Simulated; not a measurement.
A 2-atom cell of CaO (Fm-3m) from a materials database (r2SCAN geometry), in the program:

```yaml
crystal:
  lattice:
    - [0.00000, 2.39755, 2.39755]
    - [2.39755, 0.00000, 2.39755]
    - [2.39755, 2.39755, 0.00000]
  atoms:
    - { symbol: Ca, position: [0.00000, 0.00000, 0.00000] }
    - { symbol: O, position: [0.50000, 0.50000, 0.50000] }
```

G0W0@PBE with 204 empty bands, a screening cutoff of 220 eV and a 6×6×6 mesh (PAW, contour deformation) gives 5.956 eV over the mesh points, from a PBE gap of 3.653 eV; it sums over 212 bands with 181 plane waves in the screening and a wave cutoff of 420 eV. The G0W0 figures hold for the stated bands, cutoff and mesh and aren't extrapolated. The values are computed, spin-unpolarised, and not measurements.

Question: Another run gave a Kohn-Sham gap of 3.653 eV and a G0W0 gap of 5.776 eV, summing over 90 bands with 65 plane waves in the screening and a wave cutoff of 420 eV. What was changed?

Answer: Empty bands 82, screening cutoff 120 eV. The counts of bands and plane waves show it.

Question: Estimate the gap with frequency model Godby-Needs pole.

Answer: 5.895 eV (-0.061 eV), from a Kohn-Sham gap of 3.653 eV.

Question: Estimate the gap with starting point PBE0.

Answer: 6.915 eV (+0.959 eV), from a Kohn-Sham gap of 6.055 eV.

Cost: 4 timed runs behind this (inputs of 2 atoms) needed 54 s to 1.7 min of wall time each, on one NVIDIA H100 GPU, with 2 threads of AMD EPYC 7R13 (Zen 3). The hosts were shared with other jobs. The program was a development build.
